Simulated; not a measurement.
The system is CaMn2As2.

```
CELL_PARAMETERS angstrom
4.00034 0.00000 0.00000
-2.00017 3.46439 0.00000
0.00000 0.00000 6.99554
ATOMIC_POSITIONS crystal
As 0.33333 0.66667 0.27090
As 0.66667 0.33333 0.72910
Mn 0.66667 0.33333 0.38413
Mn 0.33333 0.66667 0.61587
Ca 0.00000 0.00000 0.00000
```

The cell is a database's computed one.

- Program: an electronic-structure code
- Task: relaxation of cell and atoms
- Functional: PBEsol
- Potentials or basis: built-in PAW
- Cutoff: 420 eV (not typed: the program's choice for these potentials)
- k mesh: 8 × 8 × 4
- Occupations: fermi-dirac, width 0.05 eV
- Spin: collinear spin, ferromagnetic start
- Starting moments: [0.0, 0.0, 4.0, 4.0, 0.0] μB

At the start: volume 19.39 Å³/atom.

Q: Where does the relaxation end?

A: It ends after 7 steps and the volume is 18.08 Å³/atom (-6.8 %); space group P-3m1 (No. 164, to 0.05 Å); moment 4.39 μB per cell.

Step by step:
```tsv
step	energy change (eV)	largest force (eV/Å)	volume (Å³)
1	0.0000	0.3049	96.95
2	-0.0903	0.3460	91.57
3	-0.1060	0.1774	89.97
4	-0.1091	0.0186	90.46
5	-0.1091	0.0147	90.40
6	-0.1092	0.0006	90.38
7	-0.1084	0.0007	90.38
```

Final structure:
```yaml
crystal:
  lattice:
    - [3.88635, 0.00000, 0.00000]
    - [-1.94317, 3.36568, 0.00000]
    - [0.00000, 0.00000, 6.91001]
  atoms:
    - { symbol: As, position: [0.33333, 0.66667, 0.27146] }
    - { symbol: As, position: [0.66667, 0.33333, 0.72854] }
    - { symbol: Mn, position: [0.66667, 0.33333, 0.38739] }
    - { symbol: Mn, position: [0.33333, 0.66667, 0.61261] }
    - { symbol: Ca, position: [0.00000, 0.00000, 0.00000] }
```

Caveat: the plane-wave basis is chosen anew once the cell has moved, so the energies of steps on either side of that aren't comparable; only a ferromagnetic start was run, and an antiferromagnetic order may lie lower in energy; the PAW data sets come from PBE, with cores solved anew for the run's functional, which leaves a small shift of forces and pressure.

Run time: the PBEsol cell relaxation behind this (5 atoms in its input) took 73 s (wall time) on 2 threads of Arm Neoverse V2, with a peak memory of 0.57 GiB. Command: `dft run input.yaml --threads 2 --pin off --max-ram 5632MiB --backend cpu --events-out ev --progress --plain --runs-dir out`. The host was shared with other jobs. The program was a development build.
